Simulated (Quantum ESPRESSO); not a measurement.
A run of Quantum ESPRESSO 7.5:

File pw.in:

```
&CONTROL
  calculation = 'scf'
  prefix = 'pwscf'
  outdir = './tmp'
  pseudo_dir = './pseudo'
  tprnfor = .true.
  tstress = .true.
  disk_io = 'nowf'
/
&SYSTEM
  ibrav = 0
  nat = 2
  ntyp = 2
  ecutwfc = 60
  ecutrho = 440
  nbnd = 20
  occupations = 'smearing'
  smearing = 'fd'
  degauss = 0.00367493
/
&ELECTRONS
  conv_thr = 4d-10
  electron_maxstep = 120
  mixing_beta = 0.5
/
ATOMIC_SPECIES
Hg   200.5920 Hg_ONCV_PBE-1.0.oncvpsp.upf
S     32.0600 s_pbe_v1.4.uspp.F.UPF
CELL_PARAMETERS angstrom
   0.0000000000    2.7907650000    2.7907650000
   2.7907650000    0.0000000000    2.7907650000
   2.7907650000    2.7907650000    0.0000000000
ATOMIC_POSITIONS crystal
Hg     0.0000000000    0.0000000000    0.0000000000
S      0.5000000000    0.5000000000    0.5000000000
K_POINTS automatic
8 8 8 0 0 0
```

Potentials or basis: SSSP 1.3 efficiency PBE.

Run with:

```console
$ OMP_NUM_THREADS=1 pw.x -in pw.in > pw.out
```

Hardware: 1 thread of Arm Neoverse V1, on a shared host.

Task: Estimate the wall time of this run.

Result: It took 33 s on 1 thread of Arm Neoverse V1, with other jobs on the host, peak memory 0.24 GiB. Counts: scf iterations 9, k pools 1, bands 20, k points 29, g dense 45671.
